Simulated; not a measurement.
# CaSi2 (P-3m1): phonons with LDA

Aim: the phonons of CaSi2 with LDA.

Everything below comes from runs of the program. Logs are shortened: lines on timing, memory, paths and dates and some standing lists are left out, and cuts for length are marked.

## (1) The structure

It takes space group P-3m1 (No. 164, trigonal). Conventional cell: a = 3.850 Å, b = 3.850 Å, c = 5.200 Å, α = 90.00°, β = 90.00°, γ = 120.00°. Ca (site symmetry -3m) is surrounded by 6 Si at 3.04 Å. Around Si (site symmetry 3m) lie 3 Si at 2.45 Å.

Measurements of this composition are mostly on another form, of space group No. 166.

## (2) Phonons, LDA

File input.yaml:

```yaml
crystal:
  lattice:
    - [3.85, 0.0, 0.0]
    - [-1.925, 3.3341978046, 0.0]
    - [0.0, 0.0, 5.2]
  atoms:
    - { symbol: Ca, position: [0.0, 0.0, 0.0] }
    - { symbol: Si, position: [0.6666666667, 0.3333333333, 0.6] }
    - { symbol: Si, position: [0.3333333333, 0.6666666667, 0.4] }
hamiltonian:
  xc: lda
  pseudopotentials: { kind: paw }
kpoints:
  mp_grid: { grid: [6, 6, 4] }
scf:
  occupations: { method: fermi_dirac, width: 0.05 }
phonons:
  method: dfpt
```

Potentials or basis: built-in PAW.

Run with:

```console
$ dft run input.yaml --threads 2 --pin off --max-ram 5632MiB --backend cpu --events-out ev --progress --plain --runs-dir out
```

Log:

```text
Warning: RAYON_NUM_THREADS=2 ignored (pool sized by the plan → 2); use --threads N
Engine: dft, aarch64-unknown-linux-gnu
Pseudopotentials: kind: paw
Pseudopotential: Ca, paw, valence charge 10, recommended cutoff 420 eV (normal), Ca.paw
Pseudopotential: Si, paw, valence charge 4, recommended cutoff 420 eV (normal), Si.paw
Functional definition: SPW92
  exchange = slater_x
  correlation = pw_c
Crystal: 3 atoms, lattice volume = 66.751 Å³
Basis set: ecut = 420 eV, 1301 PW (Γ), exchange–correlation on 54×54×72 points (8 copies of the dense FFT grid, shifted against one another)
Bands: 13, of which v1, the nominal top of the filled ones, is band 9 counted from 1 (8 counted from 0)
Symmetry: 12 space group operations
k-points: 47 of 144 (irreducible under 2 space group operations, time reversal used)
Non-local potential: Ca, projectors of the file, l = 0: 3, l = 1: 2, l = 2: 2
Non-local potential: Si, projectors of the file, l = 0: 2, l = 1: 2, l = 2: 2
PAW form: soft (Blöchl's): semilocal exchange-correlation on the pseudo side does not see the compensation charge
PAW frozen core: Ca, regenerated for the run's functional, and the local potential with it (the file was generated under x = pbe(κ = 0.804, μ = 0.2195149727645171), c = pbe(β = 0.06672455060314922))
PAW frozen core: Si, regenerated for the run's functional, and the local potential with it (the file was generated under x = pbe(κ = 0.804, μ = 0.2195149727645171), c = pbe(β = 0.06672455060314922))
PAW one-centre angular grid: Ca, 110 points (default); XC on 64 Gauss nodes
PAW one-centre angular grid: Si, 110 points (default); XC on 64 Gauss nodes
Initial density: superposition of atomic densities (neutral atoms: chi_scale 0, normalization atom), corrected by the library's trained network
Initial wavefunctions: pseudopotential atomic-orbital guess
Functional: x = slater, c = lda
SCF iter   1: F=—  HF=-2991.029961 eV  |F-HF|=—  |Δ(HF+E_count)|=         —  Δρ=5.56e-3  dr2=1.65e-2  ethr=1.77e-3  ⟨swp⟩=7.3  Hψ=4530  notcnv=0
preconditioner: auto → none  [insulator: Δε(μ)=0.313 eV  Ē_g=6.472 eV  σ=0.050 eV  W_gap=0.61  n_scr=8 (ndim 8)  ℏωp=14.4 eV  f_vac=0.000  D(μ)=0.41/eV (n_scr^D=0)  ε∞_Penn≈5.9]
SCF iter   2: F=—  HF=-2991.027128 eV  |F-HF|=—  |Δ(HF+E_count)|=   2.83e-3  Δρ=2.58e-3  dr2=2.76e-3  ethr=9.18e-5  ⟨swp⟩=1.9  Hψ=1125  notcnv=0
SCF iter   3: F=—  HF=-2991.027017 eV  |F-HF|=—  |Δ(HF+E_count)|=   1.10e-4  Δρ=7.68e-4  dr2=8.48e-4  ethr=1.53e-5  ⟨swp⟩=2.1  Hψ=954  notcnv=0
SCF iter   4: F=—  HF=-2991.026808 eV  |F-HF|=—  |Δ(HF+E_count)|=   2.09e-4  Δρ=1.29e-4  dr2=2.15e-5  ethr=4.71e-6  ⟨swp⟩=2.0  Hψ=777  notcnv=0
SCF iter   5: F=—  HF=-2991.026804 eV  |F-HF|=—  |Δ(HF+E_count)|=   4.54e-6  Δρ=3.07e-5  dr2=2.81e-7  ethr=1.19e-7  ⟨swp⟩=2.0  Hψ=813  notcnv=0
SCF iter   6: F=—  HF=-2991.026804 eV  |F-HF|=—  |Δ(HF+E_count)|=   1.06e-7  Δρ=3.96e-6  dr2=5.33e-9  ethr=1.56e-9  ⟨swp⟩=1.7  Hψ=785  notcnv=0
SCF iter   7: F=—  HF=-2991.026804 eV  |F-HF|=—  |Δ(HF+E_count)|=   2.10e-9  Δρ=4.51e-7  dr2=1.23e-10  ethr=2.96e-11  ⟨swp⟩=2.3  Hψ=777  notcnv=0
SCF iter   8: F=-2991.026804 eV  HF=-2991.026804 eV  |F-HF|=9.09e-13  |Δ(HF+E_count)|=  2.73e-12  Δρ=6.22e-8  dr2=1.50e-12  ethr=1.00e-12  ⟨swp⟩=5.8  Hψ=2599  notcnv=0
SCF 1 converged in 8 iterations: F = -2991.026804 eV  dr2 = 1.50e-12
DFPT response loops at Γ: preconditioner auto → Kerker (q_TF=auto, 2.193 Å⁻¹) (partly filled bands, converged f_vac=0.000); β = 1.00, the filter's whole step (`scf.mixing.beta` (0.50) is not read by the response loops under this deck's `scf.mixing.preconditioner`; to damp them name `kerker` or `kerker_dos`, under which they read `scf.mixing.beta`, and type it under 1.00, their step now; both keys bind the ground state too); Broyden in place of MSR1
SCF converged after 8 iterations
Free energy (F): -2991.026804 eV
Harris-Foulkes:  -2991.026804 eV  (|F-HF|=9.09e-13)
Internal energy: -2991.023403 eV  (E = F + TS)
E sigma→0 (E₀):  -2991.025104 eV
Entropy (-TS):   -0.003400 eV (-1.133 meV/atom)
Fermi energy:    7.437636 eV
--- Per-component energies (eV) ---
  E_band       = -128.832737
  E_kinetic    = 356.855980
  E_local      = -825.910339  (includes V_loc(G=0)·N_el)
  E_nonlocal   = 120.597635
  E_hartree    = 277.397104
  E_xc         = -244.565809
  E_vxc        = -263.910492  (∫ρ·V_xc dr)
  E_paw        = -1788.060278  (= ΣΔE_a)
  E_vpaw       = -71.259746  (= ΣTr[D̂ρ^β])
  E_aug_tail   = 0.000007  (compensation charges beyond the density's cutoff)
  E_ewald      = -887.789530
  E_core_change = 0.451827  (= ΣΔE_core)
  E_smearing   = -0.003400  (= −TS)
  E_closure    = 0.000000  (closes the sum)
  Σ components = -2991.026804   (vs F -2991.026804, Δ=0.00e0)
--- Band table (eV; the first three rows and the last of 47) ---
  k-point 0: bands = ["-33.6327", "-14.9756", "-14.8177", "-14.8177", "-3.7919", "2.9155", "4.9033", "6.5001", "6.5001", "9.2798", "9.9378", "9.9378", "10.3542"]
  k-point 1: bands = ["-33.6327", "-14.9807", "-14.8175", "-14.8175", "-3.6549", "1.8791", "6.4412", "6.6450", "6.6450", "9.0279", "9.0279", "9.3346", "10.1571"]
  k-point 2: bands = ["-33.6326", "-14.9858", "-14.8174", "-14.8174", "-3.5016", "1.2198", "6.8326", "6.8326", "8.5401", "8.5401", "8.6349", "8.6803", "9.4017"]
  k-point 46: bands = ["-33.6198", "-14.9514", "-14.9456", "-14.8711", "-1.5382", "0.5718", "3.7352", "4.2125", "5.8672", "8.3997", "8.8783", "9.5265", "10.2247"]
--- Phonons (Γ-DFPT): 4 representative perturbations + reference, on 47 of 144 k-points (Σ response iterations 12) ---
  k mesh reduced under 2 symmetry operations, with k and −k counted as one. Each operation leaves every solved perturbation unchanged. A smaller set is not used because it would not reduce the number of displacements times k-points to solve
  ASR residual: 3.477e-5 → 0.000e0 eV/Å²; symmetrization residual: 1.533e-6 eV/Å²
  ASR residual per site (eV/Å²): 3.48e-5 5.02e-6 5.02e-6
  Γ frequencies (cm⁻¹): 0.00 0.00 0.00 159.31 159.31 163.91 335.24 379.27 379.27
  non-analytic LO–TO correction: not included (Born effective charges unavailable; polar crystals: no LO–TO splitting at Γ)
```

Wall time 15 s (2 threads of Arm Neoverse N1, shared host); peak memory 0.49 GiB.

Results:

```
Free energy                   : -2991.0268 eV
Band gap on the k mesh        : none (metal or under the smearing width)
Highest phonon frequency at Γ : 379 cm⁻¹
```

Phonon frequencies in cm⁻¹ (negative: imaginary):
```tsv
q point	frequencies
(0.000, 0.000, 0.000)	0 0 0 159 159 164 335 379 379
```

Caveat: the PAW data sets come from PBE, with cores solved anew for the run's functional, which leaves a small shift of forces and pressure.
